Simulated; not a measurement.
Theory: DFT PBE, scalar-relativistic, plane waves, PAW. All cells share a 420 eV cutoff and Γ-centred k meshes spaced at most 0.3 Å⁻¹ (0.19 for metals, 2π included).

All energies are static (0 K, no zero-point motion). Only the structures computed here compete, so a lower one can exist. Compounds of this kind are mostly antiferromagnets with correlated d electrons. The runs began with parallel moments and used no Hubbard U, so such a phase can lie too high, and one that is known to be stable (NiO, say) can come out unstable. Magnetic atoms first started from parallel or listed moments, and other orders weren't tried. The functional can misorder magnetic and non-magnetic phases.

Q: Order these relaxed structures of ZrMnF₆ by energy, lowest first, with the energy over the lowest of them.
A.

```cif
data_structure
_symmetry_space_group_name_H-M 'Fm-3m'
_symmetry_Int_Tables_number 225
_cell_length_a 8.3079
_cell_length_b 8.3079
_cell_length_c 8.3079
_cell_angle_alpha 90.000
_cell_angle_beta 90.000
_cell_angle_gamma 90.000
_cell_volume 573.42
loop_
_atom_site_label
_atom_site_type_symbol
_atom_site_symmetry_multiplicity
_atom_site_Wyckoff_symbol
_atom_site_fract_x
_atom_site_fract_y
_atom_site_fract_z
_atom_site_occupancy
Zr1 Zr 4 b 0.50000 0.00000 0.00000 1
Mn1 Mn 4 a 0.00000 0.00000 0.00000 1
F1 F 24 e 0.25607 0.00000 0.00000 1
```

B.

```cif
data_structure
_symmetry_space_group_name_H-M 'R-3m:H'
_symmetry_Int_Tables_number 166
_cell_length_a 6.5192
_cell_length_b 6.5192
_cell_length_c 7.4829
_cell_angle_alpha 90.000
_cell_angle_beta 90.000
_cell_angle_gamma 120.000
_cell_volume 275.41
loop_
_atom_site_label
_atom_site_type_symbol
_atom_site_symmetry_multiplicity
_atom_site_Wyckoff_symbol
_atom_site_fract_x
_atom_site_fract_y
_atom_site_fract_z
_atom_site_occupancy
Zr1 Zr 3 b 0.00000 0.00000 0.50000 1
Mn1 Mn 3 a 0.00000 0.00000 0.00000 1
F1 F 18 h 0.80133 0.60266 0.51507 1
```

A: A (0 meV/atom), B (618 meV/atom).

Wall times, where recorded: PBE relaxation (2 atoms), 25 s on one thread; PBE cell relaxation (4 runs, 2 to 20 atoms), 69 s to 5 min each on 1 to 4 threads. They ran on Arm Neoverse V1 or Intel Xeon Platinum 8259CL (Skylake/Cascade Lake), where recorded. Launch command of the longest: `dft run input.yaml --threads 1 --pin off --max-ram 2560MiB --backend cpu --events-out ev --progress --plain --runs-dir out`. Each time covers all that its run computed. Some hosts were shared, and the program was a development build.
